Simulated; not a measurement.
**TiSe: the effect of exact exchange**

The system is TiSe.

```
CELL_PARAMETERS angstrom
4.17836 0.00000 0.00000
0.00000 4.17836 0.00000
0.00000 0.00000 5.98442
ATOMIC_POSITIONS crystal
Se 0.00000 0.50000 0.76056
Se 0.50000 0.00000 0.23944
Ti 0.00000 0.00000 0.00000
Ti 0.50000 0.50000 0.00000
```

The cell comes from a database or a generator and needn't be the stable form of this composition.

Alike in all runs:

| Property | Result |
| --- | --- |
| Program | unnamed code |
| Task | single point |
| Functional | HSE06 form with a typed share of exact exchange |
| Potentials or basis | built-in PAW |
| Cutoff | 420 eV (not typed: the program's choice for these potentials) |
| k mesh | 4 × 4 × 3 |
| Occupations | fermi-dirac, width 0.05 eV |
| Spin | no spin polarisation |

Q: One run gave: pressure -1.9 GPa; largest force 0.25 eV/Å. Which exact exchange did it use?
A. 0.1
B. 0.4
C. 0.25
D. 0.3
E. 0.2

A: C.

```tsv
exact exchange	pressure (GPa)	largest force (eV/Å)
0.05	-0.3	0.08
0.1	-0.7	0.07
0.15	-1.1	0.18
0.2	-1.5	0.23
0.25	-1.9	0.25
0.3	-2.2	0.27
0.4	-2.8	0.28
0.5	-3.3	0.28
```

Caveats: all runs use coarse meshes; the PAW data sets come from PBE, with cores solved anew for the run's functional, which leaves a small shift of forces and pressure; the thresholds are loose for stress.

Timing: 8 timed runs behind this (inputs of 4 atoms) needed 39 to 68 s of wall time each (median 54 s), on 2 threads of Intel Xeon Platinum 8259CL (Skylake/Cascade Lake). Launch command: `dft run input.yaml --threads 2 --pin off --max-ram 5632MiB --backend cpu --events-out ev --progress --plain --runs-dir out`. The hosts were shared with other jobs. The program was a development build.
